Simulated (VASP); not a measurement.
# TlBr: on-the-fly training of a machine-learned force field

TlBr, Pm-3m (no. 221), 54 atoms in the cell. PBEsol, machine-learned force field (on-the-fly training); PAW potentials Tl, Br (PBE set).

Atoms in the training cell: 54; Temperature the field is meant for (K): 300; Ensemble of the training: NpT, Langevin, temperature ramp.

## Input

INCAR:
```
PREC     = Normal         # precision mode
ENCUT    = 280            # plane-wave cutoff, eV
EDIFF    = 1E-6           # SCF threshold, eV
ISMEAR   = 0              # smearing method
SIGMA    = 0.05           # smearing width, eV
ALGO     = Normal         # electronic algorithm
LREAL    = Auto         
LASPH    = True           # aspherical terms in the spheres
NELM     = 80             # most SCF steps
NELMIN   = 4            
LWAVE    = False          # write WAVECAR
LCHARG   = False          # write CHGCAR
GGA      = PS             # functional
NCORE    = 4            
IBRION   = 0              # ionic algorithm
NSW      = 3000           # ionic steps
POTIM    = 3              # step
TEBEG    = 90           
TEEND    = 390          
ISYM     = 0            
MDALGO   = 3            
LANGEVIN_GAMMA= 10 10        
ISIF     = 3              # what is computed and relaxed
RANDOM_SEED= 557592 0 0   
LANGEVIN_GAMMA_L= 5            
PMASS    = 100          
ML_LMLFF = True         
ML_MODE  = train        
NWRITE   = 0            
ML_MCONF = 600          
ML_MB    = 1200          
```

KPOINTS:
```
k-points
0
Gamma
  1 1 1
```

POSCAR:
```
TlBr
1.0
   11.940000000000      0.000000000000      0.000000000000
    0.000000000000     11.940000000000      0.000000000000
    0.000000000000      0.000000000000     11.940000000000
Tl Br
27 27
Direct
   -0.004029806157     -0.006655070330     -0.001248048352
    0.002112790141      0.005708776545      0.333884621739
   -0.002777122214     -0.003943619876      0.670429208261
    0.008214990166      0.334704030666     -0.006197631478
   -0.004815403042      0.341373630230      0.334352843051
   -0.008704195188      0.332912749416      0.660821310050
   -0.003162251729      0.664214376131     -0.003584489305
    0.002780796333      0.666349651766      0.330371367179
    0.002058481540      0.670836793871      0.658410267849
    0.332043232162     -0.004928378674     -0.000870126758
    0.326853842110      0.000103971829      0.333142952692
    0.331803997868     -0.005265962337      0.664675760517
    0.327849268467      0.326523239098      0.001129576545
    0.327758710497      0.339214218231      0.336934276294
    0.323294053438      0.334700815056      0.661130402240
    0.333499449984      0.666885922944     -0.009992109489
    0.332160355794      0.665381289658      0.338167506827
    0.327396414667      0.670375419956      0.661144190504
    0.665001888345     -0.004223483258      0.007280056728
    0.669522008910      0.012219761321      0.336559043748
    0.670912861342      0.004224537067      0.663618367525
    0.666314764958      0.340119207007     -0.001992717413
    0.667615408063      0.333226682745      0.336394722711
    0.664832954429      0.332567695668      0.667884663829
    0.667184370914      0.662320069985      0.004501422328
    0.660141635503      0.660630910173      0.326888650914
    0.671525823881      0.664854564344      0.661787086908
    0.160958016478      0.168782903572      0.161365959853
    0.160274313885      0.169752058974      0.493986393331
    0.165046374485      0.166632689110      0.831095467135
    0.166394837747      0.506727505020      0.164069208647
    0.160338490022      0.490770122084      0.498971024539
    0.164896530969      0.501332115110      0.831000445905
    0.164261448293      0.829708631050      0.164054808547
    0.167471826028      0.831422013063      0.500504732929
    0.176220371223      0.835740962198      0.825413283825
    0.508711203948      0.168414457504      0.161935946668
    0.504558034963      0.166755388363      0.496908449583
    0.496816538063      0.161674547151      0.833575137240
    0.505370938160      0.498366572368      0.168781360796
    0.509425357054      0.493896529483      0.501294082030
    0.498460115945      0.494677105026      0.828178322248
    0.499923190235      0.835513551447      0.163995361068
    0.500273319318      0.836962522518      0.501490257522
    0.504365176833      0.835651904195      0.835785623128
    0.842512398953      0.169798183653      0.167317275405
    0.836900890101      0.162047954763      0.498302991026
    0.837319367743      0.169836449113      0.841114045314
    0.833385961586      0.492651619144      0.176451827157
    0.838825256971      0.494679711389      0.506913686784
    0.833496161435      0.490884780051      0.831221002037
    0.830776027602      0.841327545161      0.162686421999
    0.832058874303      0.831942575477      0.498095614256
    0.828739996310      0.834434272541      0.838744411925
```

Commands:
```
cat potpaw_PBE.64/Tl/POTCAR potpaw_PBE.64/Br/POTCAR > POTCAR
# POSCAR: the crystal's sites, moved at random by about 0.06 A along each axis
mpirun -np 4 vasp_gam > vasp.out
cp ML_ABN ../ML_AB.train
cp ML_FFN ../ML_FF.train
```

## Result

- MD steps with a DFT calculation: 208
- MD steps: 3000
- Force error on the training data while learning (meV/Å): 8.8
- Energy error on the training data while learning (meV/atom): 0.154
- Last threshold of the force error (eV/Å): 0.0055

Errors on the training data as learning went on:

| MD step | Energy (meV/atom) | Forces (meV/Å) | Stress (kbar) |
|---|---|---|---|
| 1 | 2.764 | 9.1 | 21.58 |
| 5 | 0.001 | 7.8 | 0.03 |
| 22 | 0.009 | 3.7 | 0.10 |
| 156 | 0.029 | 4.3 | 0.16 |
| 357 | 0.042 | 5.1 | 0.14 |
| 782 | 0.053 | 5.4 | 0.09 |
| 1043 | 0.063 | 5.9 | 0.08 |
| 1324 | 0.075 | 6.4 | 0.08 |
| 1589 | 0.083 | 6.7 | 0.08 |
| 1824 | 0.115 | 7.1 | 0.09 |
| 2112 | 0.134 | 7.6 | 0.10 |
| 2222 | 0.136 | 7.9 | 0.10 |
| 2582 | 0.145 | 8.3 | 0.11 |
| 3000 | 0.154 | 8.8 | 0.11 |

DFT calculations in each fifth of the run: 51, 42, 43, 45, 27.

ML_LOGFILE:
```
ML_LOGFILE 0.2.5

* MEMORY INFORMATION ********************

Estimated memory consumption for ML force field generation (MB):

Persistent allocations for force field  :    653.1
|
|-- CMAT for basis  :     57.6
|-- SINV for basis  :     14.4
|-- FMAT for basis  :    545.3
|-- DESC for basis  :      6.2
|-- DESC product matrix  :      7.2

Persistent allocations for ab initio data     :      2.8
|
|-- Ab initio data  :      2.7
|-- Ab initio data (new)  :      0.1

Temporary allocations for sparsification  :    276.3
|
|-- SVD matrices  :    276.2

Other temporary allocations  :     45.8
|
|-- Descriptors  :      7.2
|-- Regression  :     33.8
|-- Prediction  :      4.8

Total memory consumption  :    992.2

********************

* MACHINE LEARNING SETTINGS ********************

General settings
------------------------------------------------------------
Machine learning operation mode in strings (supertag)  :         train (I) ML_MODE
Machine learning operation mode  :             0     ML_ISTART
Machine learning force field type  :        kernel     ML_TYPE
Controls the verbosity of the output at each MD step when machine learning is used  :             1     ML_OUTPUT_MODE
[... 436 lines left out ...]

Program part                                         system clock (sec)       cpu time (sec)
---------------------------------------------------|--------------------|-------------------
Setup (file I/O, parameters,...)                   |              0.503 |              0.504
Descriptor and design matrix                       |             72.850 |             71.306
Sparsification of configurations                   |              7.647 |              7.516
Regression                                         |             10.646 |             10.423
Prediction                                         |             94.122 |             92.269
---------------------------------------------------|--------------------|-------------------
TOTAL                                              |            185.770 |            182.019

********************
```

Limits: These errors are on the data that the field was fitted to, not on fresh structures.

VASP 6.6.1 took 5171 s on 4 cores (Intel Xeon 6975P-C (Granite Rapids)), a shared host.
